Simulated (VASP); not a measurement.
# CsH (Pm-3m) in VASP: settings compared

The runs below take CsH through single point, with PBE, r2SCAN.

All numbers are computed with VASP 6.6.1; they aren't measurements. Logs are shortened: lines on timing, memory, paths and dates and some standing lists are left out, and cuts for length are marked.

## (1) The undisturbed crystal

The structure is cubic, space group Pm-3m (No. 221). The conventional cell has a = 3.854 Å, b = 3.854 Å, c = 3.854 Å, α = 90.00°, β = 90.00°, γ = 90.00°. Around Cs (site symmetry m-3m) lie 8 H at 3.34 Å. H (site symmetry m-3m) has 8 Cs at 3.34 Å as nearest neighbours.

The cell comes from a database or a generator and needn't be the stable form of this composition.

## (2) Single point, PBE (strained and moved within the space group)

INCAR

```
SYSTEM = CsH
PREC = Accurate ; ENCUT = 520
EDIFF = 1E-6 ; ISMEAR = 0
SIGMA = 0.02 ; LREAL = .False.
LASPH = .True. ; NELM = 100
ALGO = Fast ; ISIF = 2
LWAVE = .False. ; LCHARG = .False.
GGA = PE ; NBANDS = 12
```

KPOINTS

```
Automatic mesh
0
Gamma
  8 8 8
  0 0 0
```

POSCAR

```
CsH
1.0
    3.7013743182      0.0000000000      0.0000000000
    0.0000000000      3.7013743182      0.0000000000
    0.0000000000      0.0000000000      3.7013743182
Cs H
1 1
Direct
    0.0000000000      0.0000000000      0.0000000000
    0.5000000000      0.5000000000      0.5000000000
```

Potentials or basis: VASP PAW PBE potentials, release 64 (Cs_sv, H).

Started as:

```sh
> cat potpaw_PBE.64/Cs_sv/POTCAR potpaw_PBE.64/H/POTCAR > POTCAR
> mpirun -np 1 vasp_std > vasp.out
```

OUTCAR:

```text
SYSTEM = CsH
   PREC = Accurate
   ENCUT = 520
   EDIFF = 1E-6
   ISMEAR = 0
   LREAL = .False.
   LASPH = .True.
   NELM = 100
   ISIF = 2
   GGA = PE

 ion  position               nearest neighbor table
   1  0.000  0.000  0.000-
   2  0.500  0.500  0.500-

  LATTYP: Found a simple cubic cell.
 ALAT       =     3.7013743182

  Lattice vectors:

 A1 = (   3.7013743182,   0.0000000000,   0.0000000000)
 A2 = (   0.0000000000,   3.7013743182,   0.0000000000)
 A3 = (   0.0000000000,   0.0000000000,   3.7013743182)

Analysis of symmetry for initial positions (statically):
=====================================================================
 Subroutine PRICEL returns:
 Original cell was already a primitive cell.

 Routine SETGRP: Setting up the symmetry group for a
 simple cubic supercell.

 Subroutine GETGRP returns: Found 48 space group operations
 (whereof 48 operations were pure point group operations)
 out of a pool of 48 trial point group operations.

The static configuration has the point symmetry O_h .

Analysis of symmetry for dynamics (positions and initial velocities):
=====================================================================
 Subroutine PRICEL returns:
 Original cell was already a primitive cell.

 Routine SETGRP: Setting up the symmetry group for a
 simple cubic supercell.

 Subroutine GETGRP returns: Found 48 space group operations
 (whereof 48 operations were pure point group operations)
 out of a pool of 48 trial point group operations.

The dynamic configuration has the point symmetry O_h .

 Subroutine INISYM returns: Found 48 space group operations
 (whereof 48 operations are pure point group operations),
 and found     1 'primitive' translations

----------------------------------------------------------------------------------------

                                     Primitive cell

  volume of cell :      50.7095

  direct lattice vectors                    reciprocal lattice vectors
     3.701374318  0.000000000  0.000000000     0.270169919  0.000000000  0.000000000
     0.000000000  3.701374318  0.000000000     0.000000000  0.270169919  0.000000000
     0.000000000  0.000000000  3.701374318     0.000000000  0.000000000  0.270169919

  length of vectors
     3.701374318  3.701374318  3.701374318     0.270169919  0.270169919  0.270169919

  position of ions in fractional coordinates (direct lattice)
     0.000000000  0.000000000  0.000000000
[... 88 lines left out ...]
   PSTRESS=    0.0 pullay stress
   NELECT =      10.0000    total number of electrons
   NUPDOWN=      -1.0000    fix difference up-down
   EMIN   =  10.00;   EMAX   =-10.00  energy-range for DOS
   EFERMI =   0.00;   METHOD = LEGACY
   ISMEAR =     0;   SIGMA  =   0.02  broadening in eV -4-tet -1-fermi 0-gaus
   EFERMI_NEDOS =   21; number of points for ismear=-14 and -15
   IALGO  =     68    algorithm
   IMIX   =      4    mixing-type and parameters
     AMIX     =   0.40;   BMIX     =  1.00
     AMIX_MAG =   1.60;   BMIX_MAG =  1.00
  volume/ion in A,a.u.               =      25.35       171.10
  Fermi-wavevector in a.u.,A,eV,Ry     =   0.952895  1.800711 12.354217  0.908009
  Thomas-Fermi vector in A             =   2.081500
   LORBIT       =      0    0 simple, 1 ext, 2 COOP (PROOUT), +10 PAW based schemes
   GGA     = PE    functional components
   LHFCALC =     F    Hartree Fock is set to
   AEXX    =    0.0000 exact exchange contribution
   IVDW    =     0    specifies the selected vdW correction
   LEPSILON=     F    determine dielectric tensor
   LRPA    =     F    only Hartree local field effects (RPA)
 non-spin polarized calculation
 RMM-DIIS sequential band-by-band and
 Gauss-broadening in eV      SIGMA  =   0.02
  energy-cutoff  :      520.00
  volume of cell :       50.71
 maximum number of plane-waves:      1406
 NGX is ok and might be reduce to    28
   NGX = 13   NGY = 13   NGZ = 13

 number of electron      10.0000000 magnetization

 number of electron       9.9999996 magnetization

 Free energy of the ion-electron system (eV)
  ---------------------------------------------------
  ext. energy  EPLUGINS =         0.00000000
  ---------------------------------------------------
  free energy    TOTEN  =        -4.40916501 eV

  energy without entropy =       -4.40916501  energy(sigma->0) =       -4.40916501

 E-fermi :   1.1444     XC(G=0):  -8.3260

 val. band max:        1.0516293968   @ k =   0.5000   0.5000   0.5000
 cond. band min:       3.7220849468   @ k =   0.5000   0.5000   0.5000
 fundamental gap:      2.6704555500
 Fermi energy:         1.1443540087

 k-point     1 :       0.0000    0.0000    0.0000
  band No.  band energies     occupation
      1     -20.7231      2.00000
      2      -6.6059      2.00000
      3      -6.6059      2.00000
      4      -6.6059      2.00000
      5      -0.9775      2.00000
      6       4.4082      0.00000
      7       4.4082      0.00000
      8       8.9834      0.00000
      9      11.0569      0.00000
     10      11.0573      0.00000
     11      11.0645      0.00000
     12      12.0739      0.00000
[... 331 lines left out ...]
 k-point    24 :       0.5000    0.3750    0.1250
  band No.  band energies     occupation
      1     -20.3127      2.00000
      2      -8.1020      2.00000
      3      -7.8320      2.00000
      4      -6.5270      2.00000
      5      -0.0610      2.00000
      6       5.9507      0.00000
      7       6.0326      0.00000
      8       7.0545      0.00000
      9       7.7708      0.00000
     10       9.7755      0.00000
     11      10.2953      0.00000
     12      12.8694      0.00000

 [... further k-points ...]

------------------------ aborting loop because EDIFF is reached ----------------------------------------

  FORCE on cell =-STRESS in cart. coord.  units (eV):
  Direction    XX          YY          ZZ          XY          YZ          ZX
  --------------------------------------------------------------------------------------
  -------------------------------------------------------------------------------------
  Total        0.6221616      0.6221616      0.6221616      0.0000000     -0.0000000     -0.0000000
  in kB       19.6573406     19.6573406     19.6573406      0.0000000     -0.0000000     -0.0000000
  external PRESSURE =      19.6573406 kB  Pullay stress =       0.0000000 kB

 VOLUME and BASIS-vectors are now :
 -----------------------------------------------------------------------------
  energy-cutoff  :      520.00
  volume of cell :       50.71
      direct lattice vectors                 reciprocal lattice vectors
     3.701374318  0.000000000  0.000000000     0.270169919  0.000000000  0.000000000
     0.000000000  3.701374318  0.000000000     0.000000000  0.270169919  0.000000000
     0.000000000  0.000000000  3.701374318     0.000000000  0.000000000  0.270169919

 POSITION                                       TOTAL-FORCE (eV/Angst)
 -----------------------------------------------------------------------------------
      0.00000      0.00000      0.00000         0.000000      0.000000      0.000000
      1.85069      1.85069      1.85069         0.000000      0.000000      0.000000
 -----------------------------------------------------------------------------------
    total drift:                                0.000000      0.000000      0.000000

  FREE ENERGIE OF THE ION-ELECTRON SYSTEM (eV)
  ---------------------------------------------------
  free  energy   TOTEN  =        -4.4091650133 eV

  energy  without entropy=       -4.4091650133  energy(sigma->0) =       -4.40916501
```

OSZICAR:

```text
N       E                     dE             d eps       ncg     rms          rms(c)
DAV:   1     0.432272988806E+02    0.43227E+02   -0.44525E+03   840   0.708E+02
DAV:   2    -0.215364742458E+01   -0.45381E+02   -0.41691E+02  1100   0.117E+02
DAV:   3    -0.515691662898E+01   -0.30033E+01   -0.29963E+01  1028   0.320E+01
DAV:   4    -0.517664171505E+01   -0.19725E-01   -0.19724E-01  1000   0.286E+00
DAV:   5    -0.517669595168E+01   -0.54237E-04   -0.54236E-04  1028   0.164E-01    0.356E+00
RMM:   6    -0.454249973908E+01    0.63420E+00   -0.23692E-01   845   0.182E+00    0.148E+00
RMM:   7    -0.440298229418E+01    0.13952E+00   -0.23680E-01   941   0.183E+00    0.553E-01
RMM:   8    -0.441187823640E+01   -0.88959E-02   -0.98113E-03   912   0.555E-01    0.215E-01
RMM:   9    -0.440913271864E+01    0.27455E-02   -0.57189E-03   978   0.306E-01    0.234E-02
RMM:  10    -0.440918443446E+01   -0.51716E-04   -0.46046E-04  1016   0.111E-01    0.265E-02
RMM:  11    -0.440916404036E+01    0.20394E-04   -0.34222E-05   983   0.335E-02    0.447E-03
RMM:  12    -0.440916505473E+01   -0.10144E-05   -0.45866E-06   893   0.109E-02    0.462E-03
RMM:  13    -0.440916501329E+01    0.41441E-07   -0.85358E-07   797   0.570E-03
   1 F= -.44091650E+01 E0= -.44091650E+01  d E =-.101902E-13
```

stdout:

```text
POSCAR found type information on POSCAR CsH
 POSCAR found :  2 types and       2 ions
 scaLAPACK will be used
 LDA part: xc-table for (Slater+PW92), standard interpolation
 POSCAR, INCAR and KPOINTS ok, starting setup
 FFT: planning ... GRIDC
 FFT: planning ... GRID_SOFT
 FFT: planning ... GRID
 WAVECAR not read
 entering main loop
```

Run time: 7.5 s. Hardware: 1 thread of Intel Xeon 6975P-C (Granite Rapids), shared host; peak memory 0.16 GiB.

What came out:

* Free energy: -4.4092 eV
* Pressure: 2.0 GPa
* Band gap on the k mesh: 2.67 eV, direct

Caveat: spin-orbit coupling is left out, which moves the levels of the heavy elements.

## (3) Single point, r2SCAN (functional r2SCAN, strained and moved within the space group)

POSCAR

```
CsH
1.0
    3.8566308095      0.0000000000      0.0000000000
    0.0000000000      3.8566308095      0.0000000000
    0.0000000000      0.0000000000      3.8566308095
Cs H
1 1
Direct
    0.0000000000      0.0000000000      0.0000000000
    0.5000000000      0.5000000000      0.5000000000
```

INCAR.step1

```
SYSTEM = CsH
PREC = Accurate ; ENCUT = 520
ISMEAR = 0 ; SIGMA = 0.02
LREAL = .False. ; LASPH = .True.
NELM = 100 ; NBANDS = 12
GGA = PE ; ALGO = Normal
EDIFF = 1E-4 ; LWAVE = .True.
LCHARG = .False.
```

INCAR.step2

```
SYSTEM = CsH
PREC = Accurate ; ENCUT = 520
EDIFF = 1E-7 ; ISMEAR = 0
SIGMA = 0.02 ; LREAL = .False.
LASPH = .True. ; NELM = 100
ALGO = Normal ; ISIF = 2
LWAVE = .False. ; LCHARG = .True.
METAGGA = R2SCAN ; LMIXTAU = .True.
LELF = .True. ; LVHAR = .True.
NBANDS = 12 ; ISTART = 1
```

KPOINTS is that of step 2.

Potentials or basis: VASP PAW PBE potentials, release 64 (Cs_sv, H).

Started as:

```sh
> cat potpaw_PBE.64/Cs_sv/POTCAR potpaw_PBE.64/H/POTCAR > POTCAR
> cp INCAR.step1 INCAR
> mpirun -np 1 vasp_std > vasp.out
> cp INCAR.step2 INCAR
> mpirun -np 1 vasp_std > vasp.out
```

OUTCAR:

```text
SYSTEM = CsH
   PREC = Accurate
   ENCUT = 520
   EDIFF = 1E-7
   ISMEAR = 0
   LREAL = .False.
   LASPH = .True.
   NELM = 100
   ISIF = 2
   METAGGA = R2SCAN
   ISTART = 1

 ion  position               nearest neighbor table
   1  0.000  0.000  0.000-
   2  0.500  0.500  0.500-

  LATTYP: Found a simple cubic cell.
 ALAT       =     3.8566308095

  Lattice vectors:

 A1 = (   3.8566308095,   0.0000000000,   0.0000000000)
 A2 = (   0.0000000000,   3.8566308095,   0.0000000000)
 A3 = (   0.0000000000,   0.0000000000,   3.8566308095)

Analysis of symmetry for initial positions (statically):
=====================================================================
 Subroutine PRICEL returns:
 Original cell was already a primitive cell.

 Routine SETGRP: Setting up the symmetry group for a
 simple cubic supercell.

 Subroutine GETGRP returns: Found 48 space group operations
 (whereof 48 operations were pure point group operations)
 out of a pool of 48 trial point group operations.

The static configuration has the point symmetry O_h .

Analysis of symmetry for dynamics (positions and initial velocities):
=====================================================================
 Subroutine PRICEL returns:
 Original cell was already a primitive cell.

 Routine SETGRP: Setting up the symmetry group for a
 simple cubic supercell.

 Subroutine GETGRP returns: Found 48 space group operations
 (whereof 48 operations were pure point group operations)
 out of a pool of 48 trial point group operations.

The dynamic configuration has the point symmetry O_h .

 Subroutine INISYM returns: Found 48 space group operations
 (whereof 48 operations are pure point group operations),
 and found     1 'primitive' translations

----------------------------------------------------------------------------------------

                                     Primitive cell

  volume of cell :      57.3620
[... 117 lines left out ...]
   IVDW    =     0    specifies the selected vdW correction
   LEPSILON=     F    determine dielectric tensor
   LRPA    =     F    only Hartree local field effects (RPA)
 non-spin polarized calculation
 Gauss-broadening in eV      SIGMA  =   0.02
  energy-cutoff  :      520.00
  volume of cell :       57.36
 maximum number of plane-waves:      1568
 NGX is ok and might be reduce to    30
   NGX = 15   NGY = 15   NGZ = 15

 number of electron      10.0000003 magnetization

 Free energy of the ion-electron system (eV)
  ---------------------------------------------------
  ext. energy  EPLUGINS =         0.00000000
  ---------------------------------------------------
  free energy    TOTEN  =       -28.95512952 eV

  energy without entropy =      -28.95512952  energy(sigma->0) =      -28.95512952

 E-fermi :   0.4892     XC(G=0):  -8.1476

 val. band max:        0.3711125409   @ k =   0.5000   0.5000   0.5000
 cond. band min:       3.5066634940   @ k =   0.5000   0.0000   0.0000
 fundamental gap:      3.1355509531
 Fermi energy:         0.4892054093

 k-point     1 :       0.0000    0.0000    0.0000
  band No.  band energies     occupation
      1     -22.1391      2.00000
      2      -7.8839      2.00000
      3      -7.8839      2.00000
      4      -7.8839      2.00000
      5      -1.5102      2.00000
      6       4.1710      0.00000
      7       4.1710      0.00000
      8       8.0954      0.00000
      9      10.1595      0.00000
     10      10.1595      0.00000
     11      10.1595      0.00000
     12      11.2846      0.00000
[... 331 lines left out ...]
 k-point    24 :       0.5000    0.3750    0.1250
  band No.  band energies     occupation
      1     -21.8531      2.00000
      2      -9.0252      2.00000
      3      -8.8188      2.00000
      4      -7.8306      2.00000
      5      -0.5727      2.00000
      6       5.4318      0.00000
      7       5.6102      0.00000
      8       6.5215      0.00000
      9       7.1661      0.00000
     10       8.9231      0.00000
     11       9.4220      0.00000
     12      11.8598      0.00000

 [... further k-points ...]

------------------------ aborting loop because EDIFF is reached ----------------------------------------

  FORCE on cell =-STRESS in cart. coord.  units (eV):
  Direction    XX          YY          ZZ          XY          YZ          ZX
  --------------------------------------------------------------------------------------
  -------------------------------------------------------------------------------------
  Total       -0.1371010     -0.1371010     -0.1371010      0.0000000      0.0000000      0.0000000
  in kB       -3.8293660     -3.8293660     -3.8293660      0.0000000      0.0000000      0.0000000
  external PRESSURE =      -3.8293660 kB  Pullay stress =       0.0000000 kB

 VOLUME and BASIS-vectors are now :
 -----------------------------------------------------------------------------
  energy-cutoff  :      520.00
  volume of cell :       57.36
      direct lattice vectors                 reciprocal lattice vectors
     3.856630809  0.000000000  0.000000000     0.259293681  0.000000000  0.000000000
     0.000000000  3.856630809  0.000000000     0.000000000  0.259293681  0.000000000
     0.000000000  0.000000000  3.856630809     0.000000000  0.000000000  0.259293681

 POSITION                                       TOTAL-FORCE (eV/Angst)
 -----------------------------------------------------------------------------------
      0.00000      0.00000      0.00000         0.000000      0.000000      0.000000
      1.92832      1.92832      1.92832         0.000000      0.000000      0.000000
 -----------------------------------------------------------------------------------
    total drift:                                0.000000      0.000000     -0.000000

  FREE ENERGIE OF THE ION-ELECTRON SYSTEM (eV)
  ---------------------------------------------------
  free  energy   TOTEN  =       -28.9551295155 eV

  energy  without entropy=      -28.9551295155  energy(sigma->0) =      -28.95512952
```

OSZICAR.step1:

```text
N       E                     dE             d eps       ncg     rms          rms(c)
DAV:   1     0.437353929760E+02    0.43735E+02   -0.41712E+03   840   0.692E+02
DAV:   2    -0.180979005654E+01   -0.45545E+02   -0.43285E+02  1072   0.113E+02
DAV:   3    -0.518269215312E+01   -0.33729E+01   -0.33665E+01  1064   0.329E+01
DAV:   4    -0.520697252809E+01   -0.24280E-01   -0.24279E-01   952   0.319E+00
DAV:   5    -0.520705393452E+01   -0.81406E-04   -0.81406E-04  1060   0.200E-01    0.350E+00
DAV:   6    -0.457136839586E+01    0.63569E+00   -0.62806E-01   948   0.278E+00    0.143E+00
DAV:   7    -0.443640425035E+01    0.13496E+00   -0.59844E-01   956   0.264E+00    0.597E-01
DAV:   8    -0.445531433010E+01   -0.18910E-01   -0.67090E-02   912   0.957E-01    0.383E-01
DAV:   9    -0.444763467574E+01    0.76797E-02   -0.13890E-02   936   0.413E-01    0.658E-02
DAV:  10    -0.444767803072E+01   -0.43355E-04   -0.13993E-03   968   0.144E-01    0.211E-02
DAV:  11    -0.444768543003E+01   -0.73993E-05   -0.28670E-05   508   0.279E-02
   1 F= -.44476854E+01 E0= -.44476854E+01  d E =-.637168E-28
```

Wall time 39 s (1 thread of Intel Xeon 6975P-C (Granite Rapids), shared host); peak memory 0.18 GiB.

Results:

```
Free energy            : -28.9551 eV
Pressure               : -0.4 GPa
Band gap on the k mesh : 3.14 eV, indirect (least direct gap 3.16 eV)
```

Caveat: the PAW data sets were made with another functional, which shifts forces and pressure a little; spin-orbit coupling is left out, which moves the levels of the heavy elements. A k mesh can miss the band edges.
